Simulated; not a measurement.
**What moves the field gradients of Ca2HN?**

Cell of run 1: a computed structure from the Materials Project (it need not be an observed phase), taken as it stands.

Space group Fd-3m:1 (No. 227); a = 10.0882 Å.

```csv
site,Wyckoff,site symmetry,x,y,z
Ca,32e,.3m,0.6130,0.8870,0.1130
H,16c,.-3m,0.6250,0.6250,0.1250
N,16d,.-3m,0.1250,0.1250,0.6250
```

One atom of each set is listed; the run and its k-mesh use a cell of 16 atoms with edges of 7.13, 7.13, 7.13 Å.

All runs are DFT with the program (plane waves and PAW, scalar-relativistic unless spin–orbit coupling is named, Γ-centred meshes, Fermi–Dirac smearing where given) in this cell.

Run 1: PBE, atoms as given; 420 eV, 5×5×5 k-points, smearing 0.05 eV.
Run 2: r2SCAN, atoms as given; 500 eV, 5×5×5 k-points, smearing 0.05 eV.
Run 3: PBE, gradients read without the response of the cores, atoms as given; 420 eV, 5×5×5 k-points, smearing 0.05 eV.

| run | Ca V_zz (η) | N V_zz (η) |
| --- | --- | --- |
| 1 | 2.78 (0.00) | -0.98 (0.00) |
| 2 | ? | ? |
| 3 | 2.75 (0.00) | -1.00 (0.00) |

V_zz in 10²¹ V/m²; 2 of the 3 sets of like atoms are followed.

Q: Estimate the row of run 2.

A: Ca: 2.82 (0.00); N: -1.12 (0.00). It lies nearest to run 3, from whose tensors on these sites it differs by 0.12 at most (largest principal value of the difference, on N). Taken one at a time, the functional (r2SCAN with its higher cutoff) moves the tensors on these sites by up to 0.14 (largest principal value of the change, on N), the response of the cores by 0.03 (Ca).

Time and hardware: 3 timed runs behind this (inputs of 16 atoms) needed 14 to 34 s of wall time each, on one thread of Arm Neoverse V1. Launch command: `dft run input.yaml --threads 1 --pin off --max-ram 2560MiB --backend cpu --events-out ev --progress --plain --runs-dir out`. The hosts were shared with other jobs. The program was a development build.
